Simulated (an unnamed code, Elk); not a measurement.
Files that Elk wrote for Bi, in atomic units. Level of theory: DFT, PBE, all-electron APW+lo, Dirac cores, scalar-relativistic bands (Elk 11.2.3 with local patches).

```
CELL_PARAMETERS angstrom
2.27300 1.31232 3.95400
-2.27300 1.31232 3.95400
0.00000 -2.62463 3.95400
ATOMIC_POSITIONS crystal
Bi 0.23389 0.23389 0.23389
Bi 0.76611 0.76611 0.76611
```

Structure: COD 9009658, as refined from experiment and not relaxed.

The runs use a Γ-centred 8×8×8 k mesh, Fermi–Dirac smearing of 0.0544 eV, R·Kmax = 8 on the mean sphere radius, lmax = 10, no spin polarisation; the unnamed code's LAPW agrees with Elk's plain run of this crystal in finding no gap (where the two part, Elk's levels and gaps are left out).

EVALCORE.OUT

```
Species :    1 (Bi), atom :    1
 n =  1, l =  0, k =  1 :   -3326.285951    
 n =  2, l =  0, k =  1 :   -596.7878923    
 n =  2, l =  1, k =  1 :   -573.2757227    
 n =  2, l =  1, k =  2 :   -488.0088872    
 n =  3, l =  0, k =  1 :   -143.7544779    
 n =  3, l =  1, k =  1 :   -133.1520700    
 n =  3, l =  1, k =  2 :   -114.0595847    
 n =  3, l =  2, k =  2 :   -96.73114221    
 n =  3, l =  2, k =  3 :   -92.68466253    
 n =  4, l =  0, k =  1 :   -32.70689626    
 n =  4, l =  1, k =  1 :   -28.09954227    
 n =  4, l =  1, k =  2 :   -23.39450409    
 n =  4, l =  2, k =  2 :   -15.91400938    
 n =  4, l =  2, k =  3 :   -15.03608179    
 n =  4, l =  3, k =  3 :   -5.329465965    
 n =  4, l =  3, k =  4 :   -5.127689143    
 n =  5, l =  0, k =  1 :   -5.408289909    
 n =  5, l =  1, k =  1 :   -3.812709894    
 n =  5, l =  1, k =  2 :   -2.907037812    
Species :    1 (Bi), atom :    2
 n =  1, l =  0, k =  1 :   -3326.285951    
 n =  2, l =  0, k =  1 :   -596.7878923    
 n =  2, l =  1, k =  1 :   -573.2757227    
 n =  2, l =  1, k =  2 :   -488.0088872    
 n =  3, l =  0, k =  1 :   -143.7544779    
 n =  3, l =  1, k =  1 :   -133.1520700    
 n =  3, l =  1, k =  2 :   -114.0595847    
 n =  3, l =  2, k =  2 :   -96.73114221    
 n =  3, l =  2, k =  3 :   -92.68466253    
 n =  4, l =  0, k =  1 :   -32.70689626    
 n =  4, l =  1, k =  1 :   -28.09954227    
 n =  4, l =  1, k =  2 :   -23.39450409    
 n =  4, l =  2, k =  2 :   -15.91400938    
 n =  4, l =  2, k =  3 :   -15.03608179    
 n =  4, l =  3, k =  3 :   -5.329465965    
 n =  4, l =  3, k =  4 :   -5.127689143    
 n =  5, l =  0, k =  1 :   -5.408289909    
 n =  5, l =  1, k =  1 :   -3.812709894    
 n =  5, l =  1, k =  2 :   -2.907037812
```

LINENGY.OUT

```
Species : 1 (Bi), atom : 1
 APW functions :
  l = 0, energy derivative = 0 :   0.1500000000    
  l = 1, energy derivative = 0 :   0.1500000000    
  l = 2, energy derivative = 0 :   0.1500000000    
  l = 3, energy derivative = 0 :   0.1500000000    
  l = 4, energy derivative = 0 :   0.1500000000    
  l = 5, energy derivative = 0 :   0.1500000000    
  l = 6, energy derivative = 0 :   0.1500000000    
  l = 7, energy derivative = 0 :   0.1500000000    
  l = 8, energy derivative = 0 :   0.1500000000    
  l = 9, energy derivative = 0 :   0.1500000000    
  l = 10, energy derivative = 0 :   0.1500000000    
 local-orbital functions :
  l.o. = 1, l = 0, energy derivative = 0 :   0.1500000000    
  l.o. = 1, l = 0, energy derivative = 1 :   0.1500000000    
  l.o. = 2, l = 1, energy derivative = 0 :   0.1500000000    
  l.o. = 2, l = 1, energy derivative = 1 :   0.1500000000    
  l.o. = 3, l = 2, energy derivative = 0 :   0.1500000000    
  l.o. = 3, l = 2, energy derivative = 1 :   0.1500000000    
  l.o. = 4, l = 2, energy derivative = 0 :   0.1500000000    
  l.o. = 4, l = 2, energy derivative = 0 :  -0.6169225000    
  l.o. = 5, l = 0, energy derivative = 0 :   0.1500000000    
  l.o. = 5, l = 0, energy derivative = 0 :  -0.3720039666E-02
Species : 1 (Bi), atom : 2
 APW functions :
  l = 0, energy derivative = 0 :   0.1500000000    
  l = 1, energy derivative = 0 :   0.1500000000    
  l = 2, energy derivative = 0 :   0.1500000000    
  l = 3, energy derivative = 0 :   0.1500000000    
  l = 4, energy derivative = 0 :   0.1500000000    
  l = 5, energy derivative = 0 :   0.1500000000    
  l = 6, energy derivative = 0 :   0.1500000000    
  l = 7, energy derivative = 0 :   0.1500000000    
  l = 8, energy derivative = 0 :   0.1500000000    
  l = 9, energy derivative = 0 :   0.1500000000    
  l = 10, energy derivative = 0 :   0.1500000000    
 local-orbital functions :
  l.o. = 1, l = 0, energy derivative = 0 :   0.1500000000    
  l.o. = 1, l = 0, energy derivative = 1 :   0.1500000000    
  l.o. = 2, l = 1, energy derivative = 0 :   0.1500000000    
  l.o. = 2, l = 1, energy derivative = 1 :   0.1500000000    
  l.o. = 3, l = 2, energy derivative = 0 :   0.1500000000    
  l.o. = 3, l = 2, energy derivative = 1 :   0.1500000000    
  l.o. = 4, l = 2, energy derivative = 0 :   0.1500000000    
  l.o. = 4, l = 2, energy derivative = 0 :  -0.6169225000    
  l.o. = 5, l = 0, energy derivative = 0 :   0.1500000000    
  l.o. = 5, l = 0, energy derivative = 0 :  -0.3720039666E-02
```

Q: The reference level, the Fermi level, lies at 0.21199 Ha. How far below it, in eV, is the 3p3/2 level of the first atom?

A: 3109.5 eV.

Wall-clock times with 2 atoms in the input: unnamed code, 51 s on one thread (processor not recorded). The unnamed code was a development build.
